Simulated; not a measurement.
Input and command of a calculation (plane waves; scalar-relativistic PAW potentials unless the input names others):

```yaml
crystal:
  lattice:
    - [3.7085464262, 0.0, 0.0]
    - [0.0, 3.7085464262, 0.0]
    - [0.0, 0.0, 18.9861943569]
  atoms:
    - { symbol: Hf, position: [0.5, 0.5, 0.4101286559] }
    - { symbol: Hf, position: [0.0, 0.0, 0.0898713441] }
    - { symbol: Hf, position: [0.5, 0.5, 0.0] }
    - { symbol: Hf, position: [0.0, 0.0, 0.9101286559] }
    - { symbol: Hf, position: [0.5, 0.5, 0.5898713441] }
    - { symbol: Hf, position: [0.0, 0.0, 0.5] }
    - { symbol: Te, position: [0.0, 0.0, 0.3393569215] }
    - { symbol: Te, position: [0.5, 0.5, 0.1606430785] }
    - { symbol: Te, position: [0.5, 0.5, 0.8393569215] }
    - { symbol: Te, position: [0.0, 0.0, 0.6606430785] }
basis:
  ecutwfc: 420
kpoints:
  mp_grid: { grid: [10, 10, 2] }
hamiltonian:
  xc: scan0x
scf:
  occupations: { method: gaussian, width: 0.1 }
  max_iter: 80
output:
  forces: true
  eigenvalues: true
  stress: true
```

```bash
dft run input.yaml --threads 1 --pin off --max-ram 2560MiB --backend cpu --events-out ev --progress --plain --runs-dir out
```

Task: Will this input run?

Result: The program refuses it, because of an unknown functional (hamiltonian.xc: "pbe" → "scan0x"). With the sound run's settings it is accepted.

Abridged log:
```
Error: YAML parse error: error: line 22 column 7: hamiltonian.xc: unknown variant `scan0x`, expected one of `lda`, `lda-pw`, `pw92`, `pbe`, `pbesol`, `rpbe`, `revpbe`, `blyp`, `pbe0`, `revpbe0`, `b3lyp`, `b3lyp5`, `hse06`, `wpbeh`, `hiss`, `lc_wpbe`, `cam_b3lyp`, `hf`, `r2scan`, `r2scanh`, `r2scan0`, `r2scan50`
  --> <input>:22:7
   |
20 |   mp_grid: { grid: [10, 10, 2] }
21 | hamiltonian:
22 |   xc: scan0x
   |       ^ hamiltonian.xc: unknown variant `scan0x`, expected one of `lda`, `lda-pw`, `pw92`, `pbe`, `pbesol`, `rpbe`, `revpbe`, `blyp`, `pbe0`, `revpbe0`, `b3lyp`, `b3lyp5`, `hse06`, `wpbeh`, `hiss`, `lc_wpbe`, `cam_b3lyp`, `hf`, `r2scan`, `r2scanh`, `r2scan0`, `r2scan50`
23 | scf:
24 |   occupations: { method: gaussian, width: 0.1 }
   |
```